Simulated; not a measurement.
A run of the program is set up as follows.

Contents of input.yaml:

```yaml
crystal:
  lattice:
    - [0.0, 2.223, 2.223]
    - [2.223, 0.0, 2.223]
    - [2.223, 2.223, 0.0]
  atoms:
    - { symbol: Ta, position: [0.0, 0.0, 0.0] }
    - { symbol: C, position: [0.5, 0.5, 0.5] }
hamiltonian:
  xc: pbe
  pseudopotentials: { kind: paw }
kpoints:
  mp_grid: { grid: [7, 7, 7] }
scf:
  occupations: { method: fermi_dirac, width: 0.05 }
output:
  forces: true
  stress: true
elastic:
  mode: relaxed_ion
  stencil: two_point
```

Potentials or basis: built-in PAW.

Run with:

```sh
$ dft run input.yaml --threads 2 --pin off --max-ram 5632MiB --backend cpu --events-out ev --progress --plain --runs-dir out
```

What does it give for the elastic constants C11, C12, C44?

807, 125, 160 GPa.

What does it give for the Voigt bulk modulus?

352 GPa.

Predict the band gap on the k mesh.

none (metal or under the smearing width).

What does it give for the pressure?

6.7 GPa.

Elastic tensor in Voigt notation (GPa, in the Cartesian axes of the cell as first typed):
```
807 125 125   0   0   0
125 807 125   0   0   0
125 125 807   0   0   0
  0   0   0 160   0   0
  0   0   0   0 160   0
  0   0   0   0   0 160
```

Caveat: the cell is more than 3 GPa from zero pressure, which shifts response properties; elastic constants of metals need much finer meshes, so these are rough; the pressure holds a Pulay correction of +0.3 GPa for the finite cutoff. Spin-orbit coupling is left out, which matters for the levels of Ta.

Run time: the PBE elastic-constant run behind this (2 atoms in its input) took 2.4 s of wall time on 2 threads of Arm Neoverse V2, with a peak memory of 0.29 GiB. The host was shared with other jobs. The program was a development build.
